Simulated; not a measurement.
A crystal relaxed with r2SCAN has space group P6_3/mmc (No. 194) and a = 3.484 Å, c = 4.185 Å.

| atom | site | x | y | z |
| --- | --- | --- | --- | --- |
| Mg | 2c | 0.6667 | 0.3333 | 0.7500 |
| Xx | 2d | 0.6667 | 0.3333 | 0.2500 |

The r2SCAN gap is direct at Γ: 4.09 eV. With HSE06 the gap is 5.05 eV and direct, at Γ. Meshes: r2SCAN 12×12×6, HSE06 6×6×4. r2SCAN's ε∞ is 2.8 along all three axes, to this precision.

Problem. Which element is Xx?
A. O
B. Te
C. S
D. Se

Solution. A. Xx is O: MgO (P6_3/mmc) from a database structure. Around Mg lie 5 O at 2.01–2.09 Å; around O lie 5 Mg at 2.01–2.09 Å.

No spin polarisation and no zero-point or thermal motion.

The meshes of the hybrids are coarse, so their gaps aren't converged to the digits shown.

Cost: 8 timed runs behind this (inputs of 4 atoms) took 2.1 s to 2 min of wall time each (median 15 s), on 2 threads of Arm Neoverse V1. The hosts were shared with other jobs. The program was a development build.
